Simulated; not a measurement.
# TaAl3 (Fmmm): further runs

The runs below take TaAl3 through relaxation of the atoms, with PBEsol.

Everything below comes from runs of the program. Logs are shortened: lines on timing, memory, paths and dates and some standing lists are left out, and cuts for length are marked.

**1. The structure**

It takes space group Fmmm (No. 69, orthorhombic). Conventional cell: a = 5.324 Å, b = 5.541 Å, c = 8.540 Å, α = 90.00°, β = 90.00°, γ = 90.00°. Around Ta (site symmetry mmm) lie 12 Al at 2.66 to 2.87 Å. Around Al (site symmetry 222) lie 8 Al at 2.66 to 2.87 Å and 4 Ta at 2.87 Å. Al (site symmetry mmm) is surrounded by 4 Ta at 2.66 to 2.77 Å and 8 Al at 2.87 Å.

**2. Relaxation of the atoms, PBEsol, 15.74 Å³/atom**

Contents of input.yaml:

```yaml
crystal:
  lattice:
    - [-1.959012, 1.959012, 4.2701]
    - [1.959012, -1.959012, 4.2701]
    - [1.882188, 1.882188, -4.2701]
  atoms:
    - { symbol: Ta, position: [0.5, 0.5, 0.0] }
    - { symbol: Al, position: [0.25, 0.75, 0.5] }
    - { symbol: Al, position: [0.75, 0.25, 0.5] }
    - { symbol: Al, position: [0.0, 0.0, 0.0] }
hamiltonian:
  xc: pbesol
  pseudopotentials: { kind: paw }
kpoints:
  mp_grid: { grid: [8, 8, 8] }
scf:
  occupations: { method: fermi_dirac, width: 0.05 }
output:
  forces: true
  stress: true
  eigenvalues: true
relax:
  f_tol: 0.01
  max_steps: 40
```

Potentials or basis: built-in PAW.

Command:

```
> dft run input.yaml --threads 2 --pin off --max-ram 5632MiB --backend cpu --events-out ev --progress --plain --runs-dir out
```

The log of the run:

```text
Warning: output.stress: scf.convergence.dr2_threshold = 1e-7 eV (the SCF's general default) is looser than the 4e-10 eV advised for a printed stress (1e-10 eV for each atom of the cell: 4). What an SCF threshold leaves in a stress goes as its square root, and in the free energy as the threshold itself, and one threshold admits the most on a small cell: of the crystals measured, under no hybrid functional and no lock of the moments, on runs that ended without the residual-converged pass, on stresses that held no estimate of that error, the worst erred by over 100 MPa in a component at 1e-7 eV an atom and by under 5 at 1e-10. Every solve of this run answers to scf.convergence.dr2_threshold, and the tensor of one is reported: a single SCF on the reported geometry and on this run's grids (its basis.xc_grid and basis.ecutrho_ratio typed), with scf.convergence.dr2_threshold at 4e-10 eV or tighter, prints it and tightens no other solve. Else set scf.convergence.dr2_threshold to 4e-10 eV or tighter. The threshold is an SCF's pass mark: one that does not reach it within its budget of iterations ends unconverged, or closes short of it on a stop that the run arms, and scf.convergence.dr2_threshold's page says what that costs each kind of run
Warning: RAYON_NUM_THREADS=2 ignored (pool sized by the plan → 2); use --threads N
Engine: dft, aarch64-unknown-linux-gnu
Pseudopotentials: kind: paw
Pseudopotential: Ta, paw, valence charge 13, recommended cutoff 420 eV (normal), Ta.paw
Pseudopotential: Al, paw, valence charge 3, recommended cutoff 420 eV (normal), Al.paw
Functional definition: PBEsol
  exchange = pbesol_x
  correlation = pbesol_c
Crystal: 4 atoms, lattice volume = 62.979 Å³
Basis set: ecut = 420 eV, 1243 PW (Γ), exchange–correlation on 72×72×72 points (8 copies of the dense FFT grid, shifted against one another)
Bands: 15, of which v1, the nominal top of the filled ones, is band 11 counted from 1 (10 counted from 0)
Symmetry: 8 space group operations
Space group: Fmmm (ITA 69), of the structure as read, at distance tolerance 4.0e-5 Å
k-points: 95 of 512
Non-local potential: Ta, projectors of the file, l = 0: 3, l = 1: 2, l = 2: 2, l = 3: 1
Non-local potential: Al, projectors of the file, l = 0: 2, l = 1: 2, l = 2: 1
PAW form: soft (Blöchl's): semilocal exchange-correlation on the pseudo side does not see the compensation charge
PAW frozen core: Ta, regenerated for the run's functional, and the local potential with it (the file was generated under x = pbe(κ = 0.804, μ = 0.2195149727645171), c = pbe(β = 0.06672455060314922))
PAW frozen core: Al, regenerated for the run's functional, and the local potential with it (the file was generated under x = pbe(κ = 0.804, μ = 0.2195149727645171), c = pbe(β = 0.06672455060314922))
PAW one-centre angular grid: Ta, 590 points (default); XC on 64 Gauss nodes
PAW one-centre angular grid: Al, 110 points (default); XC on 64 Gauss nodes
Initial density: superposition of atomic densities (neutral atoms: chi_scale 0, normalization atom), corrected by the library's trained network
Initial wavefunctions: pseudopotential atomic-orbital guess
Functional: x = pbesol(κ = 0.804, μ = 0.12345679012345678), c = pbesol(β = 0.046)
SCF iter   1: F=—  HF=-11381.375996 eV  |F-HF|=—  |Δ(HF+E_count)|=         —  Δρ=3.53e-3  dr2=1.56e-2  ethr=1.77e-3  ⟨swp⟩=5.9  Hψ=8644  notcnv=0
preconditioner: auto → Kerker (q_TF=auto, 2.290 Å⁻¹)  [metal: Δε(μ)=0.043 eV  Ē_g=6.084 eV  σ=0.050 eV  W_gap=0.21  n_scr=12 (ndim 8)  ℏωp=17.5 eV  f_vac=0.000  D(μ)=0.50/eV (n_scr^D=0)]
SCF iter   2: F=—  HF=-11381.373274 eV  |F-HF|=—  |Δ(HF+E_count)|=   2.72e-3  Δρ=1.43e-3  dr2=1.55e-3  ethr=7.08e-5  ⟨swp⟩=1.1  Hψ=2197  notcnv=0
SCF iter   3: F=—  HF=-11381.373052 eV  |F-HF|=—  |Δ(HF+E_count)|=   2.22e-4  Δρ=4.42e-4  dr2=1.10e-4  ethr=7.04e-6  ⟨swp⟩=2.1  Hψ=1773  notcnv=0
SCF iter   4: F=—  HF=-11381.373040 eV  |F-HF|=—  |Δ(HF+E_count)|=   1.21e-5  Δρ=5.44e-5  dr2=2.28e-6  ethr=5.00e-7  ⟨swp⟩=2.3  Hψ=2031  notcnv=0
SCF iter   5: F=—  HF=-11381.373047 eV  |F-HF|=—  |Δ(HF+E_count)|=   7.30e-6  Δρ=8.87e-6  dr2=9.98e-8  ethr=1.04e-8  ⟨swp⟩=2.0  Hψ=2047  notcnv=0
SCF iter   6: F=-11381.373047 eV  HF=-11381.373047 eV  |F-HF|=9.08e-10  |Δ(HF+E_count)|=   1.89e-8  Δρ=1.51e-6  dr2=1.63e-9  ethr=4.53e-10  ⟨swp⟩=2.8  Hψ=5106  notcnv=0
SCF 1 converged in 6 iterations: F = -11381.373047 eV  dr2 = 1.63e-9
relax step   1: F+E_penalty+E_count = -11381.37304720 eV  Δ(F+E_penalty+E_count) = +0.000e0 eV  max|allowed force component| = 6.418e-17 eV/Å  Δτ_max = 0.0000 Å  (6 SCF iters, accepted)
SCF converged after 6 iterations
Free energy (F): -11381.373047 eV
Harris-Foulkes:  -11381.373047 eV  (|F-HF|=9.08e-10)
Internal energy: -11381.368577 eV  (E = F + TS)
E sigma→0 (E₀):  -11381.370812 eV
Entropy (-TS):   -0.004470 eV (-1.117 meV/atom)
Fermi energy:    11.733102 eV
--- Per-component energies (eV) ---
  E_band       = -138.520614
  E_kinetic    = 439.351110
  E_local      = -964.075195  (includes V_loc(G=0)·N_el)
  E_nonlocal   = 49.344843
  E_hartree    = 378.955420
  E_xc         = -337.061551
  E_vxc        = -293.702594  (∫ρ·V_xc dr)
  E_paw        = -9637.779295  (= ΣΔE_a)
  E_vpaw       = -127.348797  (= ΣTr[D̂ρ^β])
  E_aug_tail   = 0.000135  (compensation charges beyond the density's cutoff)
  E_ewald      = -1310.375109
  E_core_change = 0.271064  (= ΣΔE_core)
  E_smearing   = -0.004470  (= −TS)
  E_closure    = 0.000000  (closes the sum)
  Σ components = -11381.373047   (vs F -11381.373047, Δ=0.00e0)
--- Forces (eV/Å), atoms counted from 1 ---
  atom   1  Ta     0.00000000     0.00000000     0.00000000
  atom   2  Al     0.00000000     0.00000000    -0.00000000
  atom   3  Al    -0.00000000    -0.00000000     0.00000000
  atom   4  Al     0.00000000     0.00000000     0.00000000
  max |Σ_I F_I| component: 2.78e-17 eV/Å
--- Stress (GPa, compression-positive) ---
       -0.948707       5.502059       0.000000
        5.502059      -0.948707       0.000000
        0.000000       0.000000      -1.525263
  P = ⅓ Tr σ = -1.1409 GPa (-11.409 kbar)
--- Band table (eV; the first three rows and the last of 95) ---
  k-point 0: bands = ["-55.8838", "-22.5278", "-22.4891", "-22.3224", "0.7911", "7.6826", "8.7153", "8.8426", "9.4328", "9.5297", "11.8370", "12.9465", "13.0925", "13.4490", "13.6770"]
  k-point 1: bands = ["-55.8836", "-22.5342", "-22.4964", "-22.3214", "1.1607", "8.0226", "8.1528", "8.5685", "8.6901", "10.0869", "10.4509", "13.1788", "13.4380", "13.5352", "14.6709"]
  k-point 2: bands = ["-55.8830", "-22.5496", "-22.5121", "-22.3191", "2.2214", "7.3057", "7.6490", "8.3321", "8.4869", "9.0802", "10.2233", "12.8499", "13.8628", "14.1076", "15.2087"]
  k-point 94: bands = ["-55.8838", "-22.5282", "-22.4896", "-22.3277", "2.8930", "3.0376", "8.2813", "10.2215", "10.4055", "10.4943", "11.6581", "11.6796", "12.0476", "14.5968", "16.9740"]
--- Relaxed structure (1 steps of the walk, 1 accepted, 0 SCFs on fresh bases) ---
  F+E_penalty+E_count = -11381.37304720 eV   max|allowed force component| = 6.418e-17 eV/Å
  atoms:
    - { symbol: Ta, position: [0.5, 0.5, 0.0] }
    - { symbol: Al, position: [0.24999999999999997, 0.7500000000000001, 0.5] }
    - { symbol: Al, position: [0.7500000000000001, 0.24999999999999997, 0.5] }
    - { symbol: Al, position: [0.0, 0.0, 0.0] }
```

Run time: 2.8 s. Hardware: 2 threads of Arm Neoverse V2, shared host; peak memory 0.4 GiB.

What came out:

```yaml
Free_energy: -11381.3730 eV
Pressure_after_relaxing: -1.1 GPa
Band_gap_on_the_k_mesh: none (metal or under the smearing width)
```

Caveat: the relaxation stopped at its first step, so nothing moved; the PAW data sets come from PBE, with cores solved anew for the run's functional, which leaves a small shift of forces and pressure; the thresholds are loose for stress.

**3. Relaxation of the atoms, PBEsol, 15.75 Å³/atom**

Changes to input.yaml since step 2:

```diff
@@ -2,5 +2,5 @@
   lattice:
-    - [-1.959012, 1.959012, 4.2701]
-    - [1.959012, -1.959012, 4.2701]
-    - [1.882188, 1.882188, -4.2701]
+    - [-1.939806, 1.939806, 4.2701]
+    - [1.939806, -1.939806, 4.2701]
+    - [1.901394, 1.901394, -4.2701]
   atoms:
```

Potentials or basis: built-in PAW.

Command:

```
> dft run input.yaml --threads 2 --pin off --max-ram 5632MiB --backend cpu --events-out ev --progress --plain --runs-dir out
```

It took 2.8 s on 2 threads of Arm Neoverse V2, shared host; peak memory 0.4 GiB.

The run converged. Its results:

* Free energy: -11381.4053 eV
* Pressure after relaxing: -1.4 GPa
* Band gap on the k mesh: none (metal or under the smearing width)

Caveat: the relaxation stopped at its first step, so nothing moved; the PAW data sets come from PBE, with cores solved anew for the run's functional, which leaves a small shift of forces and pressure; the thresholds are loose for stress.
